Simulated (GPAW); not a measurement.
HfS2:

```xyz
3
Lattice="3.6397 0.0000 0.0000 -1.8198 3.1520 0.0000 0.0000 0.0000 6.0556" Properties=species:S:1:pos:R:3 pbc="T T T"
Hf    0.0000    0.0000    0.0000
S     0.0000    2.1014    1.4294
S     1.8198    1.0507    4.6262
```

The cell is a database's computed one.

Base run:

* Program: GPAW 26.7.0
* Functional: PBEsol
* Potentials or basis: PAW data sets generated in the run's folder for this functional
* Cutoff: 600 eV
* Basis: pw
* k mesh: 8 × 8 × 5
* Occupations: fermi-dirac, width 0.05 eV
* Spin: no spin polarisation
* Hubbard terms: Hf d U = 2 eV

Its results: band gap on the k mesh 1.44 eV, indirect (least direct gap 2.20 eV); pressure 1.2 GPa; largest force 0.267 eV/Å.

**Question.** The run is repeated on the same cell with these changes: hubbard terms from Hf d U = 2 eV to Hf d U = 4 eV. What comes out?

**Answer.** Band gap on the k mesh 1.80 eV, indirect (least direct gap 2.60 eV); pressure 3.7 GPa; largest force 0.527 eV/Å.

Caveats: spin-orbit coupling is left out, which moves the levels of the heavy elements; this functional lacks dispersion, which binds the layers, so the pressure and a relaxed spacing across them are unreliable.

Of two timed runs behind this (PBEsol+U band structure; inputs of 3 atoms), the shorter needed 4 min of wall time and the longer 4.2 min, on one thread of Intel Xeon at 2.5 GHz (Skylake/Cascade Lake). The hosts were shared with other jobs, which can slow a run.
